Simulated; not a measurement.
# LiCu2P2 (I4/mmm): settings compared

One crystal, LiCu2P2, is run at these levels: RPBE, PBE; tasks: single point.

Program: an electronic-structure code. These are calculated values, not measurements. Logs are shortened: lines on timing, memory, paths and dates and some standing lists are left out, and cuts for length are marked.

## (1) The crystal as given

Symmetry: I4/mmm, No. 139, tetragonal system. The conventional cell has a = 3.887 Å, b = 3.887 Å, c = 9.550 Å, α = 90.00°, β = 90.00°, γ = 90.00°. Cu (site symmetry -4m2) is surrounded by 4 P at 2.35 Å. P (site symmetry 4mm) is surrounded by 1 P at 2.14 Å and 4 Cu at 2.35 Å. Li (site symmetry 4/mmm) has 8 P at 2.95 Å and 8 Cu at 3.08 Å as nearest neighbours.

## (2) Single point, RPBE

Contents of input.yaml:

```yaml
crystal:
  lattice:
    - [-1.9435, 1.9435, 4.775]
    - [1.9435, -1.9435, 4.775]
    - [1.9435, 1.9435, -4.775]
  atoms:
    - { symbol: Cu, position: [0.25, 0.75, 0.5] }
    - { symbol: Cu, position: [0.75, 0.25, 0.5] }
    - { symbol: P, position: [0.612, 0.612, 0.0] }
    - { symbol: P, position: [0.388, 0.388, 0.0] }
    - { symbol: Li, position: [0.0, 0.0, 0.0] }
hamiltonian:
  xc: rpbe
  pseudopotentials: { kind: paw }
kpoints:
  mp_grid: { grid: [10, 10, 10] }
scf:
  occupations: { method: gaussian, width: 0.05 }
output:
  forces: true
  stress: true
  eigenvalues: true
```

Potentials or basis: built-in PAW.

On the command line:

```
> dft run input.yaml --threads 2 --pin off --max-ram 5632MiB --backend cpu --events-out ev --progress --plain --runs-dir out
```

Log:

```text
Warning: RAYON_NUM_THREADS=2 ignored (pool sized by the plan → 2); use --threads N
basis.fft_grid_basis auto: the FFT boxes are laid along the combinations [[1, 0, 1], [0, 1, 1], [0, 0, 1]] of the cell's own vectors, 3.887, 3.887 and 5.510 Å long. The dense box has 27×27×40 points. Along the cell's own vectors, as sized, it would have 40×40×40, 2.19 times as many. Of the 16 symmetry operations that the crystal satisfies within crystal.symmetry.tolerance (time reversal apart; of a slab, those that keep its plane) the dense box along the cell's own vectors carries 16, and the one as laid loses 12 of those. basis.fft_grid_basis: typed keeps the cell's own vectors: state it where this run's energies or levels are differenced outside the engine with another run's, or held beside a run that keeps those vectors.
Engine: dft, aarch64-unknown-linux-gnu
Pseudopotentials: kind: paw
Pseudopotential: Cu, paw, valence charge 19, recommended cutoff 420 eV (normal), Cu.paw
Pseudopotential: P, paw, valence charge 5, recommended cutoff 420 eV (normal), P.paw
Pseudopotential: Li, paw, valence charge 3, recommended cutoff 420 eV (normal), Li.paw
Functional definition: RPBE
  parameter kappa = 0.804
  parameter beta = 0.06672455060314922
  exchange = rpbe_x(kappa = kappa, mu = beta*pi^2/3)
  correlation = pbe_c(beta = beta)
Crystal: 5 atoms, lattice volume = 72.144 Å³
Basis set: ecut = 420 eV, 1387 PW (Γ), FFT grids on a1+a3, a2+a3, a3, exchange–correlation on 54×54×80 points (8 copies of the dense FFT grid, shifted against one another)
Bands: 31, of which v1, the nominal top of the filled ones, is band 26 counted from 1 (25 counted from 0)
Symmetry: 16 space group operations
Space group: I4/mmm (ITA 139), of the structure as read, at distance tolerance 4.2e-5 Å
k-points: 102 of 1000
Non-local potential: Cu, projectors of the file, l = 0: 3, l = 1: 2, l = 2: 3, l = 3: 1
Non-local potential: P, projectors of the file, l = 0: 2, l = 1: 2, l = 2: 2
Non-local potential: Li, projectors of the file, l = 0: 3, l = 1: 2, l = 2: 1
PAW form: soft (Blöchl's): semilocal exchange-correlation on the pseudo side does not see the compensation charge
PAW frozen core: Cu, regenerated for the run's functional, and the local potential with it (the file was generated under x = pbe(κ = 0.804, μ = 0.2195149727645171), c = pbe(β = 0.06672455060314922))
PAW frozen core: P, regenerated for the run's functional, and the local potential with it (the file was generated under x = pbe(κ = 0.804, μ = 0.2195149727645171), c = pbe(β = 0.06672455060314922))
PAW one-centre angular grid: Cu, 590 points (default); XC on 64 Gauss nodes
PAW one-centre angular grid: P, 110 points (default); XC on 64 Gauss nodes
PAW one-centre angular grid: Li, 110 points (default); XC on 64 Gauss nodes
Initial density: superposition of atomic densities (neutral atoms: chi_scale 0, normalization atom), corrected by the library's trained network
Initial wavefunctions: pseudopotential atomic-orbital guess
Functional: x = rpbe, c = pbe(β = 0.06672455060314922)
SCF iter   1: F=—  HF=-14985.616398 eV  |F-HF|=—  |Δ(HF+E_count)|=         —  Δρ=5.66e-3  dr2=1.36e-2  ethr=1.77e-3  ⟨swp⟩=6.6  Hψ=14249  notcnv=0
preconditioner: auto → Resta (q_TF=auto, 2.575 Å⁻¹)  ε∞=10.4  [insulator: Δε(μ)=0.059 eV  Ē_g=8.206 eV  σ=0.050 eV  W_gap=0.57  n_scr=22 (ndim 8)  ℏωp=25.1 eV  f_vac=0.000  D(μ)=0.74/eV (n_scr^D=2)  ε∞_Penn≈10.4]
SCF iter   2: F=—  HF=-14985.614161 eV  |F-HF|=—  |Δ(HF+E_count)|=   2.24e-3  Δρ=1.39e-3  dr2=9.46e-4  ethr=2.66e-5  ⟨swp⟩=2.4  Hψ=6454  notcnv=0  defer=103
SCF iter   3: F=—  HF=-14985.614010 eV  |F-HF|=—  |Δ(HF+E_count)|=   1.50e-4  Δρ=8.85e-4  dr2=3.70e-4  ethr=1.85e-6  ⟨swp⟩=2.1  Hψ=4852  notcnv=0  defer=14
automatic band count: iteration 3 solves 30 bands in place of 31: the levels show a gap, and the empty bands left out lie too high to hold charge; the band table lists the bands solved (type scf.n_extra_bands for more)
SCF iter   4: F=—  HF=-14985.614064 eV  |F-HF|=—  |Δ(HF+E_count)|=   5.33e-5  Δρ=3.61e-4  dr2=7.01e-5  ethr=7.25e-7  ⟨swp⟩=2.2  Hψ=4282  notcnv=0  defer=14
SCF iter   5: F=—  HF=-14985.614072 eV  |F-HF|=—  |Δ(HF+E_count)|=   8.38e-6  Δρ=8.14e-5  dr2=4.11e-6  ethr=1.37e-7  ⟨swp⟩=2.0  Hψ=4812  notcnv=0  defer=14
SCF iter   6: F=—  HF=-14985.614074 eV  |F-HF|=—  |Δ(HF+E_count)|=   1.71e-6  Δρ=1.57e-5  dr2=2.21e-7  ethr=8.06e-9  ⟨swp⟩=2.0  Hψ=4713  notcnv=0  defer=14
SCF iter   7: F=-14985.614074 eV  HF=-14985.614074 eV  |F-HF|=4.57e-9  |Δ(HF+E_count)|=   7.72e-8  Δρ=2.73e-6  dr2=9.45e-9  ethr=1.96e-10  ⟨swp⟩=7.4  Hψ=13820  notcnv=0
SCF 1 converged in 7 iterations: F = -14985.614074 eV  dr2 = 9.45e-9
SCF converged after 7 iterations
Free energy (F): -14985.614074 eV
Harris-Foulkes:  -14985.614074 eV  (|F-HF|=4.57e-9)
Internal energy: -14985.613144 eV  (E = F + TS)
E sigma→0 (E₀):  -14985.613609 eV
Entropy (-TS):   -0.000930 eV (-0.186 meV/atom)
Fermi energy:    10.510006 eV
--- Per-component energies (eV) ---
  E_band       = -1012.655192
  E_kinetic    = 763.619118
  E_local      = -11947.837897  (includes V_loc(G=0)·N_el)
  E_nonlocal   = 811.601955
  E_hartree    = 5329.151101
  E_xc         = -314.882536
  E_vxc        = -368.643746  (∫ρ·V_xc dr)
  E_paw        = -4502.713102  (= ΣΔE_a)
  E_vpaw       = -929.693566  (= ΣTr[D̂ρ^β])
  E_aug_tail   = 0.000711  (compensation charges beyond the density's cutoff)
  E_ewald      = -5124.406872
  E_core_change = -0.145622  (= ΣΔE_core)
  E_smearing   = -0.000930  (= −TS)
  E_closure    = -0.000000  (closes the sum)
  Σ components = -14985.614074   (vs F -14985.614074, Δ=0.00e0)
--- Forces (eV/Å), atoms counted from 1 ---
  atom   1  Cu    -0.00000000     0.00000000     0.00000000
  atom   2  Cu     0.00000000     0.00000000     0.00000000
  atom   3  P      0.00000000    -0.00000000     0.15480265
  atom   4  P      0.00000000    -0.00000000    -0.15480265
  atom   5  Li    -0.00000000     0.00000000     0.00000000
  max |Σ_I F_I| component: 5.55e-17 eV/Å
--- Stress (GPa, compression-positive) ---
        2.663471       0.000000       0.000000
        0.000000       2.663471       0.000000
       -0.000000       0.000000       2.924111
  P = ⅓ Tr σ = 2.7504 GPa (27.504 kbar)
--- Band table (eV; the first three rows and the last of 102) ---
  k-point 0: bands = ["-102.8924", "-102.8893", "-60.2000", "-60.2000", "-60.1847", "-60.1807", "-60.1782", "-60.1782", "-36.7710", "-3.2627", "0.9208", "3.0738", "5.4867", "5.4867", "6.2158", "6.2959", "6.8585", "6.8585", "7.1808", "7.3262", "7.5664", "8.0255", "8.8925", "8.8925", "9.6754", "9.6754", "13.0029", "13.0145", "13.4874", "13.9029"]
  k-point 1: bands = ["-102.8923", "-102.8895", "-60.2002", "-60.1977", "-60.1845", "-60.1809", "-60.1805", "-60.1780", "-36.7709", "-3.1627", "0.9255", "3.1608", "5.3596", "5.4980", "6.2761", "6.3363", "6.7234", "6.9308", "7.1495", "7.3034", "7.5055", "7.7353", "8.5666", "8.8275", "9.2745", "9.5754", "13.4816", "13.5581", "14.1241", "14.6582"]
  k-point 2: bands = ["-102.8919", "-102.8899", "-60.2007", "-60.1918", "-60.1865", "-60.1840", "-60.1814", "-60.1775", "-36.7708", "-2.8861", "0.9318", "3.3906", "5.0934", "5.5129", "6.1671", "6.4059", "6.4159", "7.0537", "7.2158", "7.2307", "7.3641", "7.4087", "7.9623", "8.5563", "8.7435", "9.3166", "14.3393", "14.5133", "14.6923", "15.5079"]
  k-point 101: bands = ["-102.8925", "-102.8894", "-60.2000", "-60.2000", "-60.1847", "-60.1807", "-60.1782", "-60.1782", "-36.7710", "-2.4809", "-1.2086", "4.5030", "5.9723", "5.9723", "6.2232", "6.2263", "6.2263", "6.4217", "7.2029", "7.5691", "7.8996", "7.8996", "8.0255", "8.9029", "11.8934", "12.0793", "12.4358", "12.4358", "12.5670", "14.7238"]
```

Wall time 6.5 s (2 threads of Arm Neoverse V1, shared host); peak memory 0.46 GiB.

Results:

| Item | Value |
| --- | --- |
| Free energy | -14985.6141 eV |
| Pressure | 2.8 GPa |
| Largest force | 0.155 eV/Å |
| Band gap on the k mesh | none (metal or under the smearing width) |

Forces on the atoms (eV/Å):
```
Cu   0.000  0.000  0.000
Cu   0.000  0.000  0.000
P    0.000  0.000  0.155
P    0.000  0.000 -0.155
Li   0.000  0.000  0.000
```

Stress tensor (GPa, compression positive):
```
2.66 0.00 0.00
0.00 2.66 0.00
0.00 0.00 2.92
```

Caveat: the PAW data sets come from PBE, with cores solved anew for the run's functional, which leaves a small shift of forces and pressure.

## (3) Single point, PBE

input.yaml: that of step 2 with these lines changed.

```diff
@@ -12,3 +12,3 @@
 hamiltonian:
-  xc: rpbe
+  xc: pbe
   pseudopotentials: { kind: paw }
@@ -17,3 +17,3 @@
 scf:
-  occupations: { method: gaussian, width: 0.05 }
+  occupations: { method: gaussian, width: 0.02 }
 output:
@@ -22 +22,5 @@
   eigenvalues: true
+  write_density: true
+  write_potential: true
+  elf: true
+  volumetric_format: npy
```

Potentials or basis: built-in PAW.

On the command line:

```
> dft run input.yaml --threads 2 --pin off --max-ram 5632MiB --backend cpu --events-out ev --progress --plain --runs-dir out
```

It took 10 s on 2 threads of Arm Neoverse V1, shared host; peak memory 0.49 GiB.

It converged, with:

* Free energy: -14968.0799 eV
* Pressure: 0.2 GPa
* Largest force: 0.275 eV/Å
* Band gap on the k mesh: none (metal or under the smearing width)

Forces on the atoms (eV/Å):
```
Cu   0.000  0.000  0.000
Cu   0.000  0.000  0.000
P    0.000  0.000  0.275
P    0.000  0.000 -0.275
Li   0.000  0.000  0.000
```

Stress tensor (GPa, compression positive):
```
0.08 0.00 0.00
0.00 0.08 0.00
0.00 0.00 0.36
```

Levels at points of the mesh, in eV from the Fermi level:
| k point | band 22 | band 23 | band 24 | band 25 | band 26 | band 27 | band 28 | band 29 | band 30 | band 31 |
| --- | --- | --- | --- | --- | --- | --- | --- | --- | --- | --- |
| (0.00, 0.00, 0.00) | -2.50 | -1.62 | -1.62 | -0.83 | -0.83 | 2.44 | 2.48 | 2.96 | 3.34 | 7.10 |
| (0.00, 0.00, -0.50) | -3.15 | -3.14 | -2.31 | -1.91 | -1.30 | 0.97 | 2.46 | 2.57 | 5.69 | 7.24 |
| (0.00, -0.50, 0.00) | -3.38 | -2.60 | -1.13 | -0.86 | 0.67 | 1.66 | 2.26 | 4.06 | 4.68 | 5.46 |
| (-0.50, -0.50, -0.50) | -2.62 | -2.50 | -1.61 | 1.33 | 1.53 | 1.93 | 1.93 | 2.02 | 4.20 | 4.20 |
